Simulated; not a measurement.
**Electric field gradients in Li7NbO6**

The cell is a Materials Project structure (computed, not necessarily an observed phase), taken as it stands.

```cif
data_Li7NbO6
_symmetry_space_group_name_H-M 'R3:H'
_symmetry_Int_Tables_number 146
_cell_length_a 5.6103
_cell_length_b 5.6103
_cell_length_c 14.7742
_cell_angle_alpha 90.000
_cell_angle_beta 90.000
_cell_angle_gamma 120.000
loop_
_atom_site_label
_atom_site_type_symbol
_atom_site_symmetry_multiplicity
_atom_site_Wyckoff_symbol
_atom_site_fract_x
_atom_site_fract_y
_atom_site_fract_z
Li1 Li 9 b 0.6762 0.7220 0.4476
Li2 Li 9 b 0.9372 0.6206 0.5521
Li4 Li 3 a 0.0000 0.0000 0.6546
Nb Nb 3 a 0.0000 0.0000 0.0002
O9 O 9 b 0.6460 0.7005 0.5848
O10 O 9 b 0.9615 0.6189 0.4142
```

One atom of each set is listed; the run and its k-mesh use a cell of 14 atoms with edges of 5.89, 5.89, 5.89 Å.

Level of theory: DFT, PBE, plane waves and PAW, scalar-relativistic, 420 eV cutoff, Γ-centred 5×5×5 k-points, Fermi–Dirac smearing 0.02 eV.

Conventions: |V_zz| ≥ |V_yy| ≥ |V_xx|, η = (V_xx − V_yy)/V_zz, C_Q = eQV_zz/h.

6Li: I = 1, Q = -0.8080 mb; ⁹³Nb: I = 9/2, Q = -320.0 mb; ¹⁷O: I = 5/2, Q = -25.58 mb. Q values from Pyykkö, Mol. Phys. 116, 1328 (2018).

**Question.** What field gradients does the calculation give at each kind of site?

**Answer.** 

| site | atoms | first shell | V_xx, V_yy, V_zz (10²¹ V/m²) | η | C_Q (MHz) |
| --- | --- | --- | --- | --- | --- |
| Li1 | 3 | 4 O at 1.90–2.03 Å; also 1 O at 2.95 Å | 0.012, 0.14, -0.15 | 0.84 | 0.003 |
| Li2 | 3 | 4 O at 1.96–2.04 Å; also 1 O at 2.94 Å | 0.080, 0.10, -0.18 | 0.12 | 0.004 |
| Li4 | 1 | 6 O at 2.12–2.40 Å; also 6 Li at 2.49–2.58 Å | -0.048, -0.048, 0.096 | 0.00 | -0.002 |
| Nb | 1 | 6 O at 2.02–2.06 Å | 0.98, 0.98, -1.96 | 0.00 | 15.2 |
| O9 | 3 | 5 Li at 1.96–2.12 Å, 1 Nb at 2.06 Å | 0.31, 1.07, -1.38 | 0.55 | 0.851 |
| O10 | 3 | 5 Li at 1.90–2.40 Å, 1 Nb at 2.02 Å | -0.060, -0.80, 0.86 | 0.86 | -0.534 |

An axis of threefold or higher order runs through Li4 and Nb, so V_zz lies along it and η is zero.

The largest force is 0.3 eV/Å, so the atoms aren't at the calculated equilibrium and relaxing them would move these values. Without spin–orbit coupling (the program notes it for Nb) the gradients can shift by some per cent, and by up to a factor of two, as the program warns. With these PAW files V_zz is typically within 2 to 3 % of all-electron values, but misses above 10 % occur on Li.

The run behind this (14 atoms in its input) took 14 s on one thread of Intel Xeon 6975P-C (Granite Rapids). The command was `dft run input.yaml --threads 1 --pin off --max-ram 2560MiB --backend cpu --events-out ev --progress --plain --runs-dir out`. The host was shared, so the time is rough. The program was a development build.
